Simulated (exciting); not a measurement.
# NbC (Niobocarbide) (Fm-3m) in exciting: settings compared

Aim: see how the results for NbC (Niobocarbide) move with the level of theory and the settings. Levels: LDA+D2, RGE2. Tasks: effective masses, real-space fields.

Everything below comes from runs of exciting sodium. Logs are shortened: lines on timing, memory, paths and dates and some standing lists are left out, and cuts for length are marked.

### Step 1. The crystal as given

Symmetry: Fm-3m, No. 225, cubic system. Conventional cell: a = 4.469 Å, b = 4.469 Å, c = 4.469 Å, α = 90.00°, β = 90.00°, γ = 90.00°. Nb (site symmetry m-3m) is surrounded by 6 C at 2.23 Å. C (site symmetry m-3m) is surrounded by 6 Nb at 2.23 Å.

### Step 2. Effective masses, LDA+D2, spin-orbit coupling, no magnetisation

File run_exciting.py:

```python
import subprocess
import xml.etree.ElementTree as ET
from ase.io import read
from ase.units import Bohr

atoms = read("NbC.xyz")
rmt = {'Nb': 2.3, 'C': 1.45}  # bohr
tasks = """
<groundstate do="fromscratch" ngridk="8 8 8" rgkmax="6.5" gmaxvr="14" lmaxapw="10" lmaxmat="10" lmaxvr="8" xctype="LDA_PW" stype="Gaussian" swidth="0.00183747" nempty="24" ValenceRelativity="iora*" epsengy="1e-05" epspot="1e-05" maxscl="60" outputlevel="normal">
  <spin spinorb="true"/>
</groundstate>
<properties>
  <masstensor vklem="0.5 0 0.5" ndspem="1" deltaem="0.025"/>
  <DFTD2/>
</properties>
"""

root = ET.Element("input")
ET.SubElement(root, "title").text = "NbC"
structure = ET.SubElement(root, "structure", speciespath="./", tshift="false")
crystal = ET.SubElement(structure, "crystal", scale="1.0")
for vector in atoms.cell / Bohr:
    ET.SubElement(crystal, "basevect").text = " ".join(f"{x:.12f}" for x in vector)
symbols = atoms.get_chemical_symbols()
for element in dict.fromkeys(symbols):
    species = ET.SubElement(structure, "species", speciesfile=element + ".xml", rmt=str(rmt[element]))
    for symbol, position in zip(symbols, atoms.get_scaled_positions(wrap=False)):
        if symbol == element:
            ET.SubElement(species, "atom", coord=" ".join(f"{x:.12f}" for x in position))
root.extend(ET.fromstring("<tasks>" + tasks + "</tasks>"))
ET.indent(root)
ET.ElementTree(root).write("input.xml")
subprocess.run(["exciting_smp"], check=True)
```

File NbC.xyz:

```xyz
2
Lattice="0.0000000000 2.2345500000 2.2345500000 2.2345500000 0.0000000000 2.2345500000 2.2345500000 2.2345500000 0.0000000000" Properties=species:S:1:pos:R:3 pbc="T T T"
Nb     0.0000000000      0.0000000000      0.0000000000
C      2.2345500000      2.2345500000      2.2345500000
```

Potentials or basis: all-electron LAPW+lo, shipped species files, valence relativity iora*.

Launch:

```bash
OMP_NUM_THREADS=1 python run_exciting.py
```

The log of the run:

```text
================================================================================
EXCITING SODIUM started
[... 10 lines left out ...]

 Lattice vectors (cartesian) :
      0.0000000000      4.2226875145      4.2226875145
      4.2226875145      0.0000000000      4.2226875145
      4.2226875145      4.2226875145      0.0000000000

 Reciprocal lattice vectors (cartesian) :
     -0.7439794308      0.7439794308      0.7439794308
      0.7439794308     -0.7439794308      0.7439794308
      0.7439794308      0.7439794308     -0.7439794308

 Unit cell volume                           :     150.5902409166
 Brillouin zone volume                      :       1.6471865104

 Species :    1 (Nb)
     parameters loaded from                 :    Nb.xml
     name                                   :    niobium
     nuclear charge                         :     -41.00000000
     electronic charge                      :      41.00000000
     atomic mass                            :  169357.97030000
     muffin-tin radius                      :       2.30000000
     # of radial points in muffin-tin       :     400

     atomic positions (lattice) :
       1 :   0.00000000  0.00000000  0.00000000

 Species :    2 (C)
     parameters loaded from                 :    C.xml
     name                                   :    carbon
     nuclear charge                         :      -6.00000000
     electronic charge                      :       6.00000000
     atomic mass                            :   21894.16673000
     muffin-tin radius                      :       1.45000000
     # of radial points in muffin-tin       :     250

     atomic positions (lattice) :
       1 :   0.50000000  0.50000000  0.50000000

 Total number of atoms per unit cell        :       2

 Spin treatment                             :    spin-polarised
 Spin-orbit coupling is included
 Global magnetic field (cartesian) :        0.00000000   0.00000000   0.00000000
 non-collinear magnetisation

 Number of Bravais lattice symmetries       :      48
 Number of crystal symmetries               :      48

 k-point grid                               :       8    8    8
 Total number of k-points                   :      29
 k-point set is reduced with crystal symmetries

 R^MT_min * |G+k|_max (rgkmax)              :       6.50000000
 Species with R^MT_min                      :       2 (C)
 Maximum |G+k| for APW functions            :       4.48275862
 Maximum |G| for potential and density      :      14.00000000

 G-vector grid sizes                        :      27    27    27
 Total number of G-vectors                  :    6879

 Maximum angular momentum used for
     APW functions                          :      10
     computing H and O matrix elements      :      10
     potential and density                  :       8
     inner part of muffin-tin               :       2

 Total nuclear charge                       :     -47.00000000
 Total electronic charge                    :      47.00000000
 Total core charge                          :      30.00000000
 Total valence charge                       :      17.00000000

 Number of empty states                     :      24
 Total number of valence states             :      66

 Maximum Hamiltonian size                   :     276
 Maximum number of plane-waves              :     259
 Total number of local-orbitals             :      17

 Exchange-correlation type                  :       3
     Perdew-Wang, Phys. Rev. B 45, 13244 (1992)

 Smearing scheme                            :    Gaussian
 Smearing width                             :       0.00183747

[... 17 lines left out ...]
+ SCF iteration number :    1                                                  +
++++++++++++++++++++++++++++++++++++++++++++++++++++++++++++++++++++++++++++++++
 Total energy                               :     -3840.34785725
 _______________________________________________________________
 Fermi energy                               :         0.50878038
 Kinetic energy                             :      3995.79937100
 Coulomb energy                             :     -7716.16800562
 Exchange energy                            :      -115.77892631
 Correlation energy                         :        -4.20029632
 No external B-field energy in total energy

 DOS at Fermi energy (states/Ha/cell)       :        27.80087990

 Electron charges :
     core                                   :        30.00000000
     core leakage                           :         0.00009113
     valence                                :        17.00000000
     interstitial                           :         4.34223601
     charge in muffin-tin spheres :
                  atom     1    Nb          :        37.60870121
                  atom     2     C          :         5.04906278
     total charge in muffin-tins            :        42.65776399
     total charge                           :        47.00000000

 Moments :
     interstitial                 :    -0.00000000     0.00000000     0.00000000
     moment in muffin-tin spheres :
         atom     1    Nb         :    -0.00000000     0.00000000    -0.00000000
         atom     2     C         :     0.00000000    -0.00000000     0.00000000
     total moment in muffin-tins  :     0.00000000     0.00000000     0.00000000
     total moment                 :     0.00000000     0.00000000     0.00000000

++++++++++++++++++++++++++++++++++++++++++++++++++++++++++++++++++++++++++++++++
+ SCF iteration number :    2                                                  +
++++++++++++++++++++++++++++++++++++++++++++++++++++++++++++++++++++++++++++++++
 Total energy                               :     -3852.27869530
 _______________________________________________________________
 Fermi energy                               :         0.51424674
 Kinetic energy                             :      3987.79625487
 Coulomb energy                             :     -7720.00217809
 Exchange energy                            :      -115.87301140
 Correlation energy                         :        -4.19976067
 No external B-field energy in total energy

 DOS at Fermi energy (states/Ha/cell)       :        58.06112624

 Electron charges :
     core                                   :        30.00000000
     core leakage                           :         0.00009409
     valence                                :        17.00000000
     interstitial                           :         4.36060684
     charge in muffin-tin spheres :
                  atom     1    Nb          :        38.26527033
                  atom     2     C          :         4.37412283
     total charge in muffin-tins            :        42.63939316
     total charge                           :        47.00000000

 Moments :
     interstitial                 :     0.00000000    -0.00000000    -0.00000000
     moment in muffin-tin spheres :
         atom     1    Nb         :    -0.00000000     0.00000000     0.00000000
         atom     2     C         :    -0.00000000     0.00000000    -0.00000000
     total moment in muffin-tins  :    -0.00000000     0.00000000     0.00000000
     total moment                 :    -0.00000000     0.00000000     0.00000000

 RMS change in effective potential (target) :  0.341421E-01  ( 0.100000E-04)
 Absolute change in total energy   (target) :   11.9308      ( 0.100000E-04)
 Charge distance                   (target) :  0.364571E-01  ( 0.100000E-04)
[... 322 lines left out ...]
 Moments :
     interstitial                 :    -0.00000000    -0.00000000    -0.00000000
     moment in muffin-tin spheres :
         atom     1    Nb         :     0.00000000    -0.00000000     0.00000000
         atom     2     C         :     0.00000000    -0.00000000    -0.00000000
     total moment in muffin-tins  :     0.00000000    -0.00000000    -0.00000000
     total moment                 :     0.00000000    -0.00000000    -0.00000000

 RMS change in effective potential (target) :  0.726583E-08  ( 0.100000E-04)
 Absolute change in total energy   (target) :  0.706813E-06  ( 0.100000E-04)
 Charge distance                   (target) :  0.156423E-07  ( 0.100000E-04)

++++++++++++++++++++++++++++++++++++++++++++++++++++++++++++++++++++++++++++++++
+ SCF iteration number :   12                                                  +
++++++++++++++++++++++++++++++++++++++++++++++++++++++++++++++++++++++++++++++++
 Total energy                               :     -3854.30641887
 _______________________________________________________________
 Fermi energy                               :         0.51687472
 Kinetic energy                             :      3986.23985616
 Coulomb energy                             :     -7720.43294084
 Exchange energy                            :      -115.91240045
 Correlation energy                         :        -4.20093374
 No external B-field energy in total energy

 DOS at Fermi energy (states/Ha/cell)       :        33.86167174

 Electron charges :
     core                                   :        30.00000000
     core leakage                           :         0.00009207
     valence                                :        17.00000000
     interstitial                           :         4.29458344
     charge in muffin-tin spheres :
                  atom     1    Nb          :        38.44206002
                  atom     2     C          :         4.26335654
     total charge in muffin-tins            :        42.70541656
     total charge                           :        47.00000000

 Moments :
     interstitial                 :     0.00000000    -0.00000000    -0.00000000
     moment in muffin-tin spheres :
         atom     1    Nb         :    -0.00000000    -0.00000000    -0.00000000
         atom     2     C         :     0.00000000    -0.00000000     0.00000000
     total moment in muffin-tins  :    -0.00000000    -0.00000000    -0.00000000
     total moment                 :    -0.00000000    -0.00000000    -0.00000000

 RMS change in effective potential (target) :  0.913200E-09  ( 0.100000E-04)
 Absolute change in total energy   (target) :  0.105899E-06  ( 0.100000E-04)
 Charge distance                   (target) :  0.424653E-08  ( 0.100000E-04)

++++++++++++++++++++++++++++++++++++++++++++++++++++++++++++++++++++++++++++++++
| Convergency criteria checked for the last 2 iterations                       +
| Convergence targets achieved. Performing final SCF iteration                 +
++++++++++++++++++++++++++++++++++++++++++++++++++++++++++++++++++++++++++++++++
 Total energy                               :     -3854.30641899
 _______________________________________________________________
 Fermi energy                               :         0.51687472
 Kinetic energy                             :      3986.23985609
 Coulomb energy                             :     -7720.43294089
 Exchange energy                            :      -115.91240045
 Correlation energy                         :        -4.20093374
 No external B-field energy in total energy

 DOS at Fermi energy (states/Ha/cell)       :        33.86167320

 Electron charges :
     core                                   :        30.00000000
     core leakage                           :         0.00009207
     valence                                :        17.00000000
     interstitial                           :         4.29458344
     charge in muffin-tin spheres :
                  atom     1    Nb          :        38.44206003
                  atom     2     C          :         4.26335653
     total charge in muffin-tins            :        42.70541656
     total charge                           :        47.00000000

 Moments :
     interstitial                 :     0.00000000    -0.00000000    -0.00000000
     moment in muffin-tin spheres :
         atom     1    Nb         :     0.00000000    -0.00000000    -0.00000000
         atom     2     C         :    -0.00000000    -0.00000000    -0.00000000
     total moment in muffin-tins  :     0.00000000    -0.00000000    -0.00000000
     total moment                 :     0.00000000    -0.00000000    -0.00000000

++++++++++++++++++++++++++++++++++++++++++++++++++++++++++++++++++++++++++++++++
[... 12 lines left out ...]
| EXCITING SODIUM stopped                                                      =
================================================================================
```

Run time: 74 s. Hardware: 1 thread of Arm Neoverse V2, shared host; peak memory 0.18 GiB.

What came out:

```yaml
Band_gap_on_the_k_mesh: none (metal or under the smearing width)
All_electrons_inside_the_program's_atomic_spheres: Nb 38.44; C 4.26 (radii Nb 2.3, C 1.45 bohr)
Dispersion_energy_per_atom: -0.477 eV
```

Effective masses (electron masses; levels in eV from the Fermi level):
```tsv
band	level	masses, principal
11	-4.35	-1.567, -1.567, 1.462
12	-4.35	-1.567, -1.567, 1.462
13	-3.96	-1.940, -1.940, -0.346
14	-3.96	-1.940, -1.940, -0.346
15	-1.50	-1.002, -0.255, -0.255
16	-1.50	-1.002, -0.255, -0.255
17	-1.37	-0.973, -0.779, -0.779
18	-1.37	-0.973, -0.779, -0.779
19	1.84	-1.556, 0.144, 0.144
20	1.84	-1.556, 0.144, 0.144
```

Caveat: total energies with spin-orbit coupling aren't reliable in this program, so none is listed and the log's shouldn't be used; the dispersion energy is computed afterwards and isn't part of the total energy; the masses are finite differences along the axes, which mix bands that are degenerate at the k point.

(Continued in part 2 of 2.)
